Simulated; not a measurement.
# AlGaAs2: a trial structure relaxed

Aim: relax AlGaAs2 from this start, structure listed in a database for this formula (R3m, No. 160), and see where it ends.

Computed with an electronic-structure code (DFT PBE, scalar-relativistic, plane waves, PAW, unless a step's input says otherwise).

## (1) Starting point

Symmetry: R3m, No. 160, trigonal system. Conventional cell: a = 4.011 Å, b = 4.011 Å, c = 19.638 Å, α = 90.00°, β = 90.00°, γ = 120.00°. Al (site symmetry 3m) is surrounded by 4 As at 2.45 to 2.46 Å. Ga (site symmetry 3m) has 4 As at 2.46 Å as nearest neighbours. As (site symmetry 3m) is surrounded by 1 Al at 2.46 Å and 3 Ga at 2.46 Å. Around As (site symmetry 3m) lie 3 Al at 2.45 Å and 1 Ga at 2.46 Å.

As a file:

```xyz
4
Lattice="2.0057 1.1580 6.5459 -2.0057 1.1580 6.5459 0.0000 -2.3159 6.5459" Properties=species:S:1:pos:R:3 pbc="T T T"
Al    0.0000    0.0000   19.6329
Ga    0.0000    0.0000    9.8213
As    0.0000    0.0000    2.4516
As    0.0000    0.0000   12.2788
```

## (2) Quick check of gap, pressure and forces

Input file input.yaml:

```yaml
crystal:
  lattice:
    - [2.0056614335, 1.1579691685, 6.5458783057]
    - [-2.0056614335, 1.1579691685, 6.5458783057]
    - [0.0, -2.3159383371, 6.5458783057]
  atoms:
    - { symbol: Al, position: [0.99975888, 0.99975888, 0.99975888] }
    - { symbol: Ga, position: [0.50012895, 0.50012895, 0.50012895] }
    - { symbol: As, position: [0.12484424, 0.12484424, 0.12484424] }
    - { symbol: As, position: [0.62526893, 0.62526893, 0.62526893] }
basis:
  ecutwfc: 420
kpoints:
  mp_grid: { grid: [6, 6, 6] }
hamiltonian:
  xc: pbe
scf:
  occupations: { method: gaussian, width: 0.1 }
  lower_state_search: "off"
output:
  forces: true
  stress: true
  eigenvalues: true
```

Run with:

```bash
$ dft run input.yaml --threads 1 --pin off --max-ram 2560MiB --backend cpu --events-out ev --progress --plain --runs-dir out
```

Standard output, shortened:

```text
[...]
SCF converged after 7 iterations
Free energy (F): -14034.424250 eV
[...]
E sigma→0 (E₀):  -14034.424250 eV
Fermi energy:    7.637879 eV
[...]
--- Forces (eV/Å), atoms counted from 1 ---
  atom   1  Al     0.00000000     0.00000000    -0.00301201
  atom   2  Ga     0.00000000     0.00000000    -0.00306625
  atom   3  As     0.00000000     0.00000000    -0.04047164
  atom   4  As     0.00000000    -0.00000000     0.04654198
[...]
--- Stress (GPa, compression-positive) ---
        2.418753       0.000000      -0.000000
        0.000000       2.418753       0.000000
        0.000000       0.000000       2.339961
  P = ⅓ Tr σ = 2.3925 GPa (23.925 kbar)
--- Band table (eV; the first three rows and the last of 32) ---
[...]
```

Run time: 25 s. Hardware: 1 thread of AMD EPYC, shared host; peak memory 0.41 GiB.

The probe gives pressure 2.4 GPa, largest force 0.05 eV/Å, gap on this mesh 0.88 eV. By this gap the next run takes a mesh of 12×12×12 and a smearing of 0.02 eV.

## (3) Full relaxation

input.yaml: that of step 2 with these lines changed.

```diff
@@ -13,3 +13,3 @@
 kpoints:
-  mp_grid: { grid: [6, 6, 6] }
+  mp_grid: { grid: [12, 12, 12] }
 hamiltonian:
@@ -17,4 +17,3 @@
 scf:
-  occupations: { method: gaussian, width: 0.1 }
-  lower_state_search: "off"
+  occupations: { method: gaussian, width: 0.02 }
 output:
@@ -23 +22,6 @@
   eigenvalues: true
+relax:
+  adjacent_minimum: "off"
+  f_tol: 0.01
+  max_steps: 80
+  cell: { stress_tol: 0.05 }
```

Run with:

```bash
$ dft run input.yaml --threads 1 --pin off --max-ram 2560MiB --backend cpu --events-out ev --progress --plain --runs-dir out
```

Standard output:

```text
Warning: RAYON_NUM_THREADS=1 ignored (pool sized by the plan → 1); use --threads N
basis.fft_grid_basis auto: the FFT boxes are laid along the combinations [[1, 0, -1], [0, 1, -1], [0, 0, 1]] of the cell's own vectors, 4.011, 4.011 and 6.943 Å long. The dense box has 27×27×48 points. Along the cell's own vectors, as sized, it would have 48×48×48, 3.16 times as many. Of the 6 symmetry operations that the crystal satisfies within crystal.symmetry.tolerance (time reversal apart; of a slab, those that keep its plane) the dense box along the cell's own vectors carries 6, and the one as laid loses 4 of those. basis.fft_grid_basis: typed keeps the cell's own vectors: state it where this run's energies or levels are differenced outside the engine with another run's, or held beside a run that keeps those vectors.
Engine: dft, x86_64-unknown-linux-gnu
Pseudopotentials: kind: paw
Pseudopotential: Al, paw, valence charge 3, recommended cutoff 420 eV (normal), Al.paw
Pseudopotential: Ga, paw, valence charge 13, recommended cutoff 420 eV (normal), Ga.paw
Pseudopotential: As, paw, valence charge 15, recommended cutoff 420 eV (normal), As.paw
Functional definition: PBE
  parameter kappa = 0.804
  parameter beta = 0.06672455060314922
  exchange = pbe_x(kappa = kappa, mu = beta*pi^2/3)
  correlation = pbe_c(beta = beta)
Crystal: 4 atoms, lattice volume = 91.217 Å³
Basis set: ecut = 420 eV, 1779 PW (Γ), FFT grids on a1−a3, a2−a3, a3, exchange–correlation on 54×54×96 points (8 copies of the dense FFT grid, shifted against one another)
Bands: 28, of which v1, the nominal top of the filled ones, is band 23 counted from 1 (22 counted from 0)
Symmetry: 6 space group operations
Space group: R3m (ITA 160), of the structure as read, at distance tolerance 4.5e-5 Å
k-points: 189 of 1728 (time reversal used)
Non-local potential: Al, projectors of the file, l = 0: 2, l = 1: 2, l = 2: 1
Non-local potential: Ga, projectors of the file, l = 0: 2, l = 1: 2, l = 2: 3, l = 3: 1
Non-local potential: As, projectors of the file, l = 0: 2, l = 1: 2, l = 2: 3, l = 3: 1
PAW form: soft (Blöchl's): semilocal exchange-correlation on the pseudo side does not see the compensation charge
PAW one-centre angular grid: Al, 110 points (default); XC on 64 Gauss nodes
PAW one-centre angular grid: Ga, 590 points (default); XC on 64 Gauss nodes
PAW one-centre angular grid: As, 590 points (default); XC on 64 Gauss nodes
Initial density: superposition of atomic densities (neutral atoms: chi_scale 0, normalization atom), corrected by the library's trained network
Initial wavefunctions: pseudopotential atomic-orbital guess
Functional: x = pbe(κ = 0.804, μ = 0.2195149727645171), c = pbe(β = 0.06672455060314922)
SCF iter   1: F=—  HF=-14034.444506 eV  |F-HF|=—  |Δ(HF+E_count)|=         —  Δρ=1.76e-3  dr2=5.58e-3  ethr=1.77e-3  ⟨swp⟩=6.5  Hψ=23532  notcnv=0
preconditioner: auto → Resta (q_TF=auto, 2.434 Å⁻¹)  ε∞=3.5  [insulator: Δε(μ)=0.865 eV  Ē_g=12.555 eV  σ=0.020 eV  W_gap=1.00  n_scr=28 (ndim 8)  ℏωp=19.8 eV  f_vac=0.039  D(μ)=0.00/eV (n_scr^D=0)  ε∞_Penn≈3.5]
SCF iter   2: F=—  HF=-14034.442320 eV  |F-HF|=—  |Δ(HF+E_count)|=   2.19e-3  Δρ=9.43e-4  dr2=1.34e-3  ethr=1.21e-5  ⟨swp⟩=2.0  Hψ=10017  notcnv=0  defer=189
SCF iter   3: F=—  HF=-14034.442230 eV  |F-HF|=—  |Δ(HF+E_count)|=   8.92e-5  Δρ=5.33e-4  dr2=2.65e-4  ethr=2.92e-6  ⟨swp⟩=2.0  Hψ=8288  notcnv=0  defer=189
SCF iter   4: F=—  HF=-14034.442103 eV  |F-HF|=—  |Δ(HF+E_count)|=   1.27e-4  Δρ=1.89e-4  dr2=4.31e-5  ethr=5.77e-7  ⟨swp⟩=2.0  Hψ=7560  notcnv=0  defer=189
SCF iter   5: F=—  HF=-14034.442121 eV  |F-HF|=—  |Δ(HF+E_count)|=   1.83e-5  Δρ=6.32e-5  dr2=3.67e-6  ethr=9.37e-8  ⟨swp⟩=2.0  Hψ=9450  notcnv=0  defer=189
SCF iter   6: F=—  HF=-14034.442122 eV  |F-HF|=—  |Δ(HF+E_count)|=   1.03e-6  Δρ=2.16e-5  dr2=5.31e-7  ethr=7.98e-9  ⟨swp⟩=2.0  Hψ=9452  notcnv=0  defer=189
SCF iter   7: F=-14034.442122 eV  HF=-14034.442122 eV  |F-HF|=1.13e-7  |Δ(HF+E_count)|=   2.51e-7  Δρ=8.27e-6  dr2=4.37e-8  ethr=2.17e-10  ⟨swp⟩=8.4  Hψ=25536  notcnv=0
SCF 1 converged in 7 iterations: F = -14034.442122 eV  dr2 = 4.37e-8
relax step   1: F+E_penalty+E_count = -14034.44212210 eV  Δ(F+E_penalty+E_count) = +0.000e0 eV  max|allowed force component| = 4.191e-2 eV/Å  Δτ_max = 0.0000 Å  P = +2.397 GPa  Ω = 91.217 Å³  (7 SCF iters, dr2 threshold 1.00e-7 eV, accepted)
Crystal: 4 atoms, lattice volume = 93.993 Å³
Basis set: ecut = 420 eV, 1853 PW (Γ), FFT grids on a1−a3, a2−a3, a3, exchange–correlation on 54×54×96 points (8 copies of the dense FFT grid, shifted against one another)
Initial density: handed on by an earlier stage of this run
Initial wavefunctions: those handed on with the density
iter 1 solved again at ethr=4.30e-6 eV; its pass at ethr=3.10e-3 eV (dr2=1.98e-3 eV) is discarded
SCF iter   1: F=—  HF=-14034.464785 eV  |F-HF|=—  |Δ(HF+E_count)|=         —  Δρ=1.21e-3  dr2=1.98e-3  ethr=4.30e-6  ⟨swp⟩=1.8  Hψ=27384  notcnv=0
preconditioner: auto → Resta (q_TF=auto, 2.422 Å⁻¹)  ε∞=3.5  [insulator: Δε(μ)=0.707 eV  Ē_g=12.414 eV  σ=0.020 eV  W_gap=1.00  n_scr=28 (ndim 8)  ℏωp=19.5 eV  f_vac=0.045  D(μ)=0.00/eV (n_scr^D=0)  ε∞_Penn≈3.5]
SCF iter   2: F=—  HF=-14034.464546 eV  |F-HF|=—  |Δ(HF+E_count)|=   2.39e-4  Δρ=7.36e-4  dr2=7.33e-4  ethr=4.30e-6  ⟨swp⟩=1.0  Hψ=5292  notcnv=0
SCF iter   3: F=—  HF=-14034.464576 eV  |F-HF|=—  |Δ(HF+E_count)|=   3.00e-5  Δρ=1.42e-4  dr2=3.21e-5  ethr=1.59e-6  ⟨swp⟩=2.7  Hψ=8463  notcnv=0
SCF iter   4: F=—  HF=-14034.464564 eV  |F-HF|=—  |Δ(HF+E_count)|=   1.15e-5  Δρ=7.57e-5  dr2=6.65e-6  ethr=6.99e-8  ⟨swp⟩=2.0  Hψ=9639  notcnv=0
SCF iter   5: F=—  HF=-14034.464575 eV  |F-HF|=—  |Δ(HF+E_count)|=   1.03e-5  Δρ=2.55e-5  dr2=6.59e-7  ethr=1.45e-8  ⟨swp⟩=2.1  Hψ=9623  notcnv=0
SCF iter   6: F=-14034.464576 eV  HF=-14034.464576 eV  |F-HF|=9.82e-8  |Δ(HF+E_count)|=   1.30e-6  Δρ=1.14e-5  dr2=9.23e-8  ethr=8.70e-10  ⟨swp⟩=5.7  Hψ=23167  notcnv=0
SCF 2 converged in 6 iterations: F = -14034.464576 eV  dr2 = 9.23e-8
relax step   2: F+E_penalty+E_count = -14034.46457588 eV  Δ(F+E_penalty+E_count) = -2.245e-2 eV  max|allowed force component| = 8.804e-3 eV/Å  Δτ_max = 0.0042 Å  P = +0.297 GPa  Ω = 93.993 Å³  energy of the carried Pulay correction = -5.419e-4 eV  (6 SCF iters, dr2 threshold 4.00e-7 eV, accepted)
Crystal: 4 atoms, lattice volume = 94.401 Å³
iter 1 solved again at ethr=9.71e-8 eV; its pass at ethr=3.10e-3 eV (dr2=4.47e-5 eV) is discarded
SCF iter   1: F=—  HF=-14034.464918 eV  |F-HF|=—  |Δ(HF+E_count)|=         —  Δρ=2.01e-4  dr2=4.20e-5  ethr=9.71e-8  ⟨swp⟩=2.0  Hψ=26122  notcnv=0
preconditioner: auto → Resta (q_TF=auto, 2.420 Å⁻¹)  ε∞=3.5  [insulator: Δε(μ)=0.684 eV  Ē_g=12.399 eV  σ=0.020 eV  W_gap=1.00  n_scr=28 (ndim 8)  ℏωp=19.5 eV  f_vac=0.040  D(μ)=0.00/eV (n_scr^D=0)  ε∞_Penn≈3.5]
SCF iter   2: F=—  HF=-14034.464896 eV  |F-HF|=—  |Δ(HF+E_count)|=   2.24e-5  Δρ=1.17e-4  dr2=1.61e-5  ethr=9.13e-8  ⟨swp⟩=1.0  Hψ=5292  notcnv=0
SCF iter   3: F=—  HF=-14034.464897 eV  |F-HF|=—  |Δ(HF+E_count)|=   1.27e-6  Δρ=3.03e-5  dr2=1.02e-6  ethr=3.50e-8  ⟨swp⟩=2.0  Hψ=7749  notcnv=0
SCF iter   4: F=-14034.464897 eV  HF=-14034.464897 eV  |F-HF|=2.42e-7  |Δ(HF+E_count)|=   2.52e-7  Δρ=1.59e-5  dr2=1.96e-7  ethr=4.98e-10  ⟨swp⟩=6.4  Hψ=25378  notcnv=0
SCF 3 converged in 4 iterations: F = -14034.464897 eV  dr2 = 1.96e-7
relax step   3: F+E_penalty+E_count = -14034.46489727 eV  Δ(F+E_penalty+E_count) = -3.214e-4 eV  max|allowed force component| = 5.298e-3 eV/Å  Δτ_max = 0.0012 Å  P = +0.015 GPa  Ω = 94.401 Å³  energy of the carried Pulay correction = -6.203e-4 eV  (4 SCF iters, dr2 threshold 2.29e-7 eV, accepted)
Basis set: ecut = 420 eV, 1853 PW (Γ), FFT grids on a1−a3, a2−a3, a3, exchange–correlation on 60×60×96 points (8 copies of the dense FFT grid, shifted against one another)
Initial wavefunctions: pseudopotential atomic-orbital guess (no wavefunctions were taken with the density)
iter 1 solved again at ethr=2.09e-7 eV; its pass at ethr=3.10e-3 eV (dr2=9.62e-5 eV) is discarded
SCF iter   1: F=—  HF=-14034.463373 eV  |F-HF|=—  |Δ(HF+E_count)|=         —  Δρ=3.11e-4  dr2=2.31e-6  ethr=2.09e-7  ⟨swp⟩=2.6  Hψ=34973  notcnv=0
preconditioner: auto → Resta (q_TF=auto, 2.420 Å⁻¹)  ε∞=3.5  [insulator: Δε(μ)=0.685 eV  Ē_g=12.402 eV  σ=0.020 eV  W_gap=1.00  n_scr=28 (ndim 8)  ℏωp=19.5 eV  f_vac=0.039  D(μ)=0.00/eV (n_scr^D=0)  ε∞_Penn≈3.5]
SCF iter   2: F=—  HF=-14034.465015 eV  |F-HF|=—  |Δ(HF+E_count)|=   1.64e-3  Δρ=1.58e-4  dr2=7.66e-7  ethr=5.01e-9  ⟨swp⟩=2.0  Hψ=7724  notcnv=0
SCF iter   3: F=—  HF=-14034.465553 eV  |F-HF|=—  |Δ(HF+E_count)|=   5.38e-4  Δρ=1.87e-5  dr2=5.86e-8  ethr=1.67e-9  ⟨swp⟩=2.0  Hψ=7676  notcnv=0
SCF iter   4: F=—  HF=-14034.465560 eV  |F-HF|=—  |Δ(HF+E_count)|=   6.88e-6  Δρ=3.74e-6  dr2=1.65e-8  ethr=1.27e-10  ⟨swp⟩=2.0  Hψ=7749  notcnv=0
SCF iter   5: F=—  HF=-14034.465560 eV  |F-HF|=—  |Δ(HF+E_count)|=   1.32e-8  Δρ=1.66e-6  dr2=4.49e-9  ethr=3.58e-11  ⟨swp⟩=2.0  Hψ=7683  notcnv=0
SCF iter   6: F=—  HF=-14034.465560 eV  |F-HF|=—  |Δ(HF+E_count)|=   6.15e-9  Δρ=6.82e-7  dr2=8.79e-10  ethr=9.76e-12  ⟨swp⟩=2.0  Hψ=9632  notcnv=0
SCF iter   7: F=—  HF=-14034.465560 eV  |F-HF|=—  |Δ(HF+E_count)|=   1.52e-9  Δρ=2.03e-7  dr2=5.53e-11  ethr=1.91e-12  ⟨swp⟩=2.0  Hψ=6804  notcnv=0
SCF iter   8: F=-14034.465560 eV  HF=-14034.465560 eV  |F-HF|=1.82e-11  |Δ(HF+E_count)|=  2.66e-10  Δρ=4.47e-8  dr2=1.08e-12  ethr=1.00e-12  ⟨swp⟩=4.0  Hψ=16852  notcnv=0
SCF 4 converged in 8 iterations: F = -14034.465560 eV  dr2 = 1.08e-12
relax step   4: F+E_penalty+E_count = -14034.46556031 eV  Δ(F+E_penalty+E_count) = -6.630e-4 eV  max|allowed force component| = 5.252e-3 eV/Å  Δτ_max = 0.0000 Å  P = +0.020 GPa  Ω = 94.401 Å³  stress off target by 3.39e-2 GPa  SCF on the basis re-selected at this cell (its energy is not comparable with the rows above)  (8 SCF iters)
basis re-selected at this cell: Δ(F+E_penalty+E_count) = -6.630e-4 eV, ΔP = +0.006 GPa vs the last step (what re-selecting the basis moved, of the pressure what is left beyond the Pulay correction that the steps carried, after the strain that the cell walked since its last selection, with what the two solves' SCF thresholds leave and, on support functions, any second-order correction that the steps lacked; it is no measure of the basis error at this ecutwfc). The dense FFT grid was sized anew with the basis: this SCF ran on 30×30×48 points, the steps before it on 27×27×48, so part of this shift can come from that change (see relax.cell in the input reference). This SCF's stress stands 3.39e-2 GPa from its target on what of the cell is left free (relax.cell.stress_tol is 5.00e-2 GPa) and its largest allowed force component is 5.25e-3 eV/Å (relax.f_tol is 1.00e-2 eV/Å): within both
SCF converged after 8 iterations
Free energy (F): -14034.465560 eV
Harris-Foulkes:  -14034.465560 eV  (|F-HF|=1.82e-11)
Internal energy: -14034.465560 eV  (E = F + TS)
E sigma→0 (E₀):  -14034.465560 eV
Fermi energy:    7.118922 eV
--- Per-component energies (eV) ---
  E_band       = -605.778027
  E_kinetic    = 343.939936
  E_local      = -6463.305236  (includes V_loc(G=0)·N_el)
  E_nonlocal   = -905.662971
  E_hartree    = 3308.116160
  E_xc         = -266.421908
  E_vxc        = -244.401902  (∫ρ·V_xc dr)
  E_paw        = -6127.625615  (= ΣΔE_a)
  E_vpaw       = 47.419886  (= ΣTr[D̂ρ^β])
  E_aug_tail   = -0.000104  (compensation charges beyond the density's cutoff)
  E_ewald      = -3923.505823
  E_smearing   = -0.000000  (= −TS)
  E_closure    = -0.000000  (closes the sum)
  Σ components = -14034.465560   (vs F -14034.465560, Δ=0.00e0)
--- Forces (eV/Å), atoms counted from 1 ---
  atom   1  Al     0.00000000     0.00000000    -0.00088375
  atom   2  Ga     0.00000000    -0.00000000     0.00374674
  atom   3  As    -0.00000000     0.00000000    -0.00525218
  atom   4  As    -0.00000000    -0.00000000     0.00239039
  max |Σ_I F_I| component: 1.19e-6 eV/Å
--- Stress (GPa, compression-positive) ---
        0.013689       0.000000       0.000000
        0.000000       0.013689      -0.000000
        0.000000      -0.000000       0.033904
  P = ⅓ Tr σ = 0.0204 GPa (0.204 kbar)
--- Band table (eV; the first three rows and the last of 189) ---
  k-point 0: bands = ["-28.0415", "-28.0415", "-28.0183", "-28.0179", "-28.0179", "-27.9084", "-27.8969", "-27.8969", "-27.8795", "-27.8795", "-7.7801", "-7.7383", "-7.7383", "-7.6807", "-7.6807", "-5.2759", "-3.7792", "0.8678", "5.8090", "5.8090", "6.7504", "6.7766", "6.7766", "7.4608", "8.5256", "10.7438", "10.7438", "10.7461"]
  k-point 1: bands = ["-28.0415", "-28.0414", "-28.0182", "-28.0179", "-28.0179", "-27.9083", "-27.8970", "-27.8969", "-27.8795", "-27.8794", "-7.7803", "-7.7400", "-7.7367", "-7.6815", "-7.6806", "-5.2104", "-3.7385", "0.9142", "5.2569", "5.7253", "5.8771", "6.6147", "6.6482", "8.2591", "9.0309", "10.6076", "10.9814", "10.9828"]
  k-point 2: bands = ["-28.0415", "-28.0412", "-28.0181", "-28.0180", "-28.0179", "-27.9082", "-27.8970", "-27.8969", "-27.8795", "-27.8792", "-7.7825", "-7.7430", "-7.7325", "-7.6837", "-7.6801", "-5.0183", "-3.6255", "1.0318", "4.3018", "4.7091", "5.5212", "6.2381", "6.3183", "9.0264", "9.6550", "10.3867", "11.3429", "11.5578"]
  k-point 188: bands = ["-28.0415", "-28.0415", "-28.0183", "-28.0179", "-28.0179", "-27.9084", "-27.8969", "-27.8969", "-27.8795", "-27.8795", "-7.7811", "-7.7383", "-7.7383", "-7.6806", "-7.6806", "-4.8040", "-4.5347", "2.7816", "3.4079", "6.0715", "6.0715", "6.3571", "6.3571", "8.2948", "8.9906", "11.3801", "11.3801", "11.5414"]
--- Relaxed structure (3 steps of the walk, 3 accepted, 1 SCFs on fresh bases) ---
  F+E_penalty+E_count = -14034.46556031 eV   max|allowed force component| = 5.252e-3 eV/Å   (the final SCF, on the basis selected at the relaxed cell)
  cell:  # Å, volume = 94.4014 Å³
    - [2.02864231932334, 1.171237189133937, 6.62181380402815]
    - [-2.02864231932334, 1.171237189133937, 6.62181380402815]
    - [-7.881111994161184e-34, -2.342474378318455, 6.6218138040192045]
  atoms:
    - { symbol: Al, position: [0.9997374195844436, 0.9997374195844436, 0.9997374195844435] }
    - { symbol: Ga, position: [0.5001355410030379, 0.5001355410030379, 0.5001355410030379] }
    - { symbol: As, position: [0.12467569007873493, 0.12467569007873493, 0.12467569007873494] }
    - { symbol: As, position: [0.6254523493337832, 0.6254523493337832, 0.6254523493337834] }
```

Run time: 11 min. Hardware: 1 thread of AMD EPYC, shared host; peak memory 0.73 GiB.

The steps of the relaxation:

```
step  E - E(step 1) (eV/cell)  largest force component (eV/Å)  pressure (GPa)  volume (Å³)
   1                   0.0000                          0.0419            2.40        91.22
   2                  -0.0225                          0.0088            0.30        93.99
   3                  -0.0228                          0.0053            0.01        94.40
   4                  -0.0234                          0.0053            0.02        94.40
```

Step 1 is the start. Step 4 repeats the geometry before it on a plane-wave basis chosen anew for that cell, so its energy need not be comparable with the rows above.

Lengths and angles in the start's conventional setting:

|  | before | after | change |
| --- | --- | --- | --- |
| a (Å) | 4.011 | 4.057 | +1.1 % |
| b (Å) | 4.011 | 4.057 | +1.1 % |
| c (Å) | 19.638 | 19.865 | +1.2 % |
| volume (Å³/atom) | 22.80 | 23.60 | +3.5 % |
| shortest distance (Å) | 2.453 | 2.480 | +1.1 % |
| space group (0.01 Å) | R3m | R3m | same |

The run keeps the 6 symmetry operations of the start, so it could not have lowered the symmetry.

## (4) Results

Formation energies count from the elements, computed with the same settings in runs not shown here.

```
                          quantity                                                                        value
               cell (conventional)  a = 4.057 Å, b = 4.057 Å, c = 19.865 Å, α = 90.00°, β = 90.00°, γ = 120.00°
                       space group                                                                R3m (No. 160)
                            volume                                                                23.60 Å³/atom
                   gap on the mesh                                                                      0.68 eV
formation energy from the elements                                                               -0.417 eV/atom
```

**Reading.** The space group stayed R3m, and from the first guess the volume went from 22.80 to 23.60 Å³/atom. With -0.42 eV/atom it lies under the elements, which doesn't yet make it stable against other compounds of them.

The gaps are Kohn-Sham values of a semilocal functional, not quasiparticle or optical gaps. Such gaps usually fall short of the measured ones.
